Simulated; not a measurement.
Crystal: ThGe2Pd2.

```
Th Pd Ge
1.0
    -2.14750    2.14750    5.05200
     2.14750   -2.14750    5.05200
     2.14750    2.14750   -5.05200
Th Pd Ge
1 2 2
Direct
  0.00000 0.00000 0.00000
  0.25000 0.75000 0.50000
  0.75000 0.25000 0.50000
  0.62500 0.62500 0.00000
  0.37500 0.37500 0.00000
```

| Quantity | Value |
| --- | --- |
| Program | unnamed code |
| Task | single point |
| Functional | PBE |
| Potentials or basis | built-in PAW |
| Cutoff | 420 eV (not typed: the program's choice for these potentials) |
| k mesh | 9 × 9 × 9 |
| Occupations | fermi-dirac, width 0.05 eV |
| Spin | no spin polarisation |

On this cell: pressure 5.1 GPa; largest force 0.773 eV/Å; band gap on the k mesh none (metal or under the smearing width).

The same run follows on a disturbed copy (atoms moved at random, drawn with an rms of 0.05 Å):

```
Th Pd Ge
1.0
    -2.14750    2.14750    5.05200
     2.14750   -2.14750    5.05200
     2.14750    2.14750   -5.05200
Th Pd Ge
1 2 2
Direct
  0.01460 0.00448 0.01303
  0.24962 0.74318 0.49488
  0.73812 0.23754 0.48466
  0.63610 0.62290 0.01195
  0.37584 0.37538 0.99330
```

Question: What does the disturbed cell give?

Answer: The energy (extrapolated to zero smearing) moves by +0.9 meV/atom; pressure 4.9 GPa; largest force 0.638 eV/Å; band gap on the k mesh none (metal or under the smearing width).

Forces on the atoms (eV/Å):
```
Th  -0.104 -0.202 -0.259
Pd   0.056  0.363  0.244
Pd   0.258  0.123  0.345
Ge  -0.208 -0.318 -0.513
Ge  -0.002  0.034  0.183
```

Stress tensor (GPa, compression positive):
```
 5.27 -0.01  0.31
-0.01  4.67  0.35
 0.31  0.35  4.76
```

Caveats: spin-orbit coupling is left out, which moves the levels of the heavy elements; the cell's inner coordinates are idealised or old, which leaves forces on the atoms.

Time and hardware: of two timed runs behind this (PBE single point; inputs of 5 atoms), the shorter took 8.7 s of wall time and the longer 1.8 min, on 2 threads of Arm Neoverse V1. Launch command: `dft run input.yaml --threads 2 --pin off --max-ram 5120MiB --backend cpu --events-out ev --progress --plain --runs-dir out`. The hosts were shared, so the times are rough. The program was a development build.
